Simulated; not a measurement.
**Property card for ZrPt₃**

Computed with an electronic-structure code, DFT PBEsol, scalar-relativistic, plane waves, PAW.

Cutoff 420 eV; k points 10×10×10 on the computed 4-atom cell (Γ-centred); Gaussian smearing, width 0.10 eV; no spin polarisation.

The structure is relaxed at this level of theory with its symmetry kept. Whether it is the stable form of this composition wasn't checked.

Space group Pm-3m (No. 221). a = 3.997 Å, b = 3.997 Å, c = 3.997 Å, α = 90.00°, β = 90.00°, γ = 90.00°
```csv
atom,site,symmetry,x,y,z
Zr,1a,m-3m,0.0000,0.0000,0.0000
Pt,3c,4/mm.m,0.0000,0.5000,0.5000
```

```json
{"Space group": "Pm-3m (No. 221)", "Volume per atom": "15.96 Å³", "Formation energy from the elements' standard states (uncorrected)": "-1.055 eV/atom", "Kohn–Sham band gap": "none (metal)", "Density of states at the Fermi level": "0.44 states/eV per cell", "Löwdin character within 0.5 eV of the Fermi level": "Zr 4d 47 %, Pt 5d 29 %, Pt 6s 12 %, unprojected 12 %", "Bulk modulus": "250 GPa", "Its pressure derivative": "4.9", "Bader charges (e)": "Zr (1 in the cell) 1.83, Pt (3 in the cell) -0.61"}
```

Spin-orbit coupling is left out, which matters for the bands of heavy elements.

Run times: 11 of the runs behind this needed 1.2 to 46 s of wall time each (median 6.9 s), on 1 to 4 threads of Arm Neoverse V1 (where recorded). Among them: PBEsol single point (8 runs), 6.1 to 46 s each on one thread; PBEsol cell relaxation, 35 s on one thread. Each time covers all that its run computed. Some hosts were shared with other jobs. The program was a development build.
